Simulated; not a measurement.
Run this with the Python package of the program (0.2.0) and show what comes out.

`cucl2.extxyz`
```text
3
Lattice="4.520648 0.0 0.0 0.0 4.520648 0.0 0.0 0.0 4.317712" Properties=species:S:1:pos:R:3 pbc="T T T"
Cu    0.00000000    0.00000000    0.00000000
Cl    2.26032400    0.00000000    0.00000000
Cl    0.00000000    2.26032400    0.00000000
```

`edit.py`:
```python
# -*- coding: utf-8 -*-
"""Editing single keys of the input for CuCl2."""

from dataclasses import dataclass
import warnings

import dft as az
from tabulate import tabulate


@dataclass
class RunConfig:
    occupations: str = "methfessel_paxton"
    k_length: int = 20


opts = RunConfig()

warnings.simplefilter("ignore", az.DeckWarning)

xtal = az.Crystal.from_extxyz("cucl2.extxyz")

base = (
    xtal.calculation()
    .occupations(opts.occupations)
    .kpoints(length=opts.k_length)
    .band_table()
)
typed = base.input()
rows = []
for value in [2, 5, 10]:
    edited = typed.set(az.key.scf.mixing.ndim, value)
    report = az.Session.from_dict(edited).plan().execute().report
    rows.append((value, report["free_energy_ev"], report["n_iterations"], len(report["eigenvalues_ev"][0]) if "eigenvalues_ev" in report else 0))
print(tabulate(rows, headers=["history", "F eV", "iterations", "bands listed"], floatfmt=".4f", tablefmt="pipe"))
print(edited.to_yaml())
```

Output of `python edit.py`:
```text
|   history |       F eV |   iterations |   bands listed |
|----------:|-----------:|-------------:|---------------:|
|         2 | -8785.1086 |            9 |             21 |
|         5 | -8785.1086 |            8 |             21 |
|        10 | -8785.1086 |            7 |             21 |
crystal:
  lattice:
    - [4.520648, 0.0, 0.0]
    - [0.0, 4.520648, 0.0]
    - [0.0, 0.0, 4.317712]
  atoms:
    - { symbol: Cu, position: [0.0, 0.0, 0.0] }
    - { symbol: Cl, position: [0.5, 0.0, 0.0] }
    - { symbol: Cl, position: [0.0, 0.5, 0.0] }
kpoints:
  mp_grid:
    grid: [4, 4, 5]
scf:
  occupations:
    method: methfessel_paxton
  mixing:
    ndim: 10
output:
  eigenvalues: true
```

Reading the output:
- Total energies depend on the potentials; only differences at equal settings carry meaning. A total without «per atom» is that of the cell as typed.
- The cell holds an odd number of electrons and is run without spin, so a magnetic state may lie lower.
- For a metal this k-point mesh is coarse: on a finer one energies can move by several to tens of meV an atom and pressures by half a GPa or more, differences at one mesh by less.
- Without a Hubbard U or exact exchange, semilocal functionals often make such 3d compounds metallic or too weakly gapped.
- No functional is typed, so the default, PBE, holds.
- This cell is a computed structure, which may not be the phase found in nature.
- Finished in 2.7 s on 1 thread of Intel(R) Xeon(R) 6975P-C (Granite Rapids), on a shared host, peak memory 0.41 GiB.

(A comment or docstring line of the script was reworded after the run, the code is as it ran; lines on the test bed's own set-up are left out of the output.)
